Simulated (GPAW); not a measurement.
Here is a GPAW 26.7.0 calculation.

run.py

```python
from ase.eos import EquationOfState
from ase.io import Trajectory
from ase.spacegroup import crystal
from ase.units import GPa
from gpaw import GPAW, PW

# Se 4c
# Ge 4c
atoms = crystal(['Se', 'Ge'],
                basis=[[0.148, 0.25, 0.503],
                       [0.879, 0.25, 0.106]],
                spacegroup=62, setting=1,  # Pnma
                cellpar=[10.79, 3.82, 4.38, 90.0, 90.0, 90.0],
                primitive_cell=True)

traj = Trajectory('eos.traj', 'w')
volumes, energies = [], []
for x in [0.94, 0.96, 0.98, 1.0, 1.02, 1.04, 1.06]:
    a = atoms.copy()
    a.set_cell(atoms.cell * x**(1 / 3), scale_atoms=True)
    calc = GPAW(mode=PW(600),
                xc={'name': 'vdW-DF2', 'backend': 'libvdwxc'},
                kpts={'size': (2, 4, 4), 'gamma': True},
                occupations={'name': 'fermi-dirac', 'width': 0.05},
                nbands=37,
                convergence={'density': 1e-05, 'energy': 1e-05},
                maxiter=150,
                txt=f'eos-{x:.2f}.txt')
    a.calc = calc
    energies.append(a.get_potential_energy(force_consistent=True))
    volumes.append(a.get_volume())
    calc.write(f'eos-{x:.2f}.gpw')
    traj.write(a)
    print(f'{x:.2f} {volumes[-1]:10.4f} A^3 {energies[-1]:14.6f} eV', flush=True)

v0, e0, B = EquationOfState(volumes, energies, eos='birchmurnaghan').fit()
print(f'V0 = {v0:.4f} A^3, E0 = {e0:.6f} eV, B0 = {B / GPa:.2f} GPa')
```

Potentials or basis: GPAW PAW data sets (gpaw-data 1.2.1), pw.

Command:

```sh
$ OMP_NUM_THREADS=1 python run.py
```

(1) What does it give for the equilibrium volume?

Answers

(1) outside the volumes run.

Caveat: the k mesh is coarse (spacing up to 0.41 Å⁻¹), so the values aren't converged; the PAW data sets were made with another functional, which shifts forces and pressure a little.

Cost: the vdW-DF2 equation of state behind this (8 atoms in its input) took 12 min of wall time on one thread of Arm Neoverse V1. The host was shared with other jobs.
